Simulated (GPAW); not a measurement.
HoP in GPAW: convergence with plane-wave cutoff (eV)

Crystal: HoP.

```xyz
2
Lattice="0.0000 2.8100 2.8100 2.8100 0.0000 2.8100 2.8100 2.8100 0.0000" Properties=species:S:1:pos:R:3 pbc="T T T"
Ho    0.0000    0.0000    0.0000
P     2.8100    2.8100    2.8100
```

```yaml
Program: GPAW 26.7.0
Task: convergence study
Functional: PBE
Potentials_or_basis: JTH PAW 2.0, PBE
Cutoff: 300 eV
Basis: pw
k_mesh: 6 × 6 × 6
Occupations: fermi-dirac, width 0.05 eV
Spin: collinear spin, ferromagnetic start
Starting_moments: "[4.0, 0.0] μB"
```

These are the settings of the first run; the series varies plane-wave cutoff (eV), with any setting tied to it.

Hardware: 1 thread of Arm Neoverse V1, with other jobs on the host.

The values tried are 300, 350, 400, 500, 600, 700, 800, 1000, 1200, loosest first. From which on does the energy stay within 1 meV/atom of the tightest run that finished?

From 1000 on.

| plane-wave cutoff (eV) | energy less the tightest run, at zero smearing (meV/atom) | pressure (GPa) | SCF cycles | CPU time (s) | peak memory (GiB) |
| --- | --- | --- | --- | --- | --- |
| 300 | 52.75 | 0.02 | 18 | 24 | 0.15 |
| 350 | 21.26 | 1.30 | 18 | 36 | 0.16 |
| 400 | 12.53 | 1.52 | 18 | 33 | 0.16 |
| 500 | 6.55 | 1.55 | 18 | 52 | 0.18 |
| 600 | 2.86 | 1.54 | 18 | 63 | 0.19 |
| 700 | 1.50 | 1.59 | 18 | 63 | 0.21 |
| 800 | 1.15 | 1.58 | 18 | 92 | 0.23 |
| 1000 | 0.22 | 1.59 | 18 | 120 | 0.27 |
| 1200 | 0.00 | 1.58 | 18 | 120 | 0.3 |

Against the tightest run, the pressure stays within 0.1 GPa from 400 on. The tightest run that finished is the yardstick and may itself not be fully converged.

Caveat, for the tightest run too: one-centre terms of the f shell are cut off; the magnetic or orbital state may not be the lowest; the program truncates these outside data sets. The state reached can hang on the start; a lower one may exist.
